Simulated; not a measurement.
The system is MnAlGe.

```
CELL_PARAMETERS angstrom
3.91400 0.00000 0.00000
0.00000 3.91400 0.00000
0.00000 0.00000 5.93300
ATOMIC_POSITIONS crystal
Ge 0.00000 0.50000 0.72000
Ge 0.50000 0.00000 0.28000
Mn 0.50000 0.50000 0.00000
Mn 0.00000 0.00000 0.00000
Al 0.00000 0.50000 0.27300
Al 0.50000 0.00000 0.72700
```

- Program: an electronic-structure code
- Task: relaxation of cell and atoms
- Functional: LDA
- Potentials or basis: built-in PAW
- Cutoff: 420 eV (not typed: the program's choice for these potentials)
- k mesh: 7 × 7 × 5
- Occupations: fermi-dirac, width 0.05 eV
- Spin: collinear spin, ferromagnetic start
- Starting moments: [0.0, 0.0, 4.0, 4.0, 0.0, 0.0] μB

At the start: volume 15.15 Å³/atom.

How do energy, volume and symmetry change on relaxing?

It ends after 6 steps and the volume is 13.97 Å³/atom (-7.8 %); space group P4/nmm (No. 129, to 0.05 Å); moment 3.21 μB per cell.

The path:
```tsv
step	energy change (eV)	largest force (eV/Å)	volume (Å³)
1	0.0000	0.5214	90.89
2	-0.2786	0.7129	83.24
3	-0.3170	0.1435	83.73
4	-0.3187	0.0468	83.77
5	-0.3190	0.0021	83.84
6	-0.3173	0.0020	83.84
```

Final structure:
```
CELL_PARAMETERS angstrom
3.82718 0.00000 0.00000
0.00000 3.82718 0.00000
0.00000 0.00000 5.72381
ATOMIC_POSITIONS crystal
Ge 0.00000 0.50000 0.72898
Ge 0.50000 0.00000 0.27102
Mn 0.50000 0.50000 0.00000
Mn 0.00000 0.00000 0.00000
Al 0.00000 0.50000 0.29135
Al 0.50000 0.00000 0.70865
```

Caveat: the plane-wave basis is chosen anew once the cell has moved, so the energies of steps on either side of that aren't comparable; the PAW data sets come from PBE, with cores solved anew for the run's functional, which leaves a small shift of forces and pressure.

Cost: the LDA cell relaxation behind this (6 atoms in its input) needed 60 s (wall time) on 2 threads of Arm Neoverse V2, with a peak memory of 0.51 GiB. The command was `dft run input.yaml --threads 2 --pin off --max-ram 5632MiB --backend cpu --events-out ev --progress --plain --runs-dir out`. The host was shared, so the time is rough. The program was a development build.
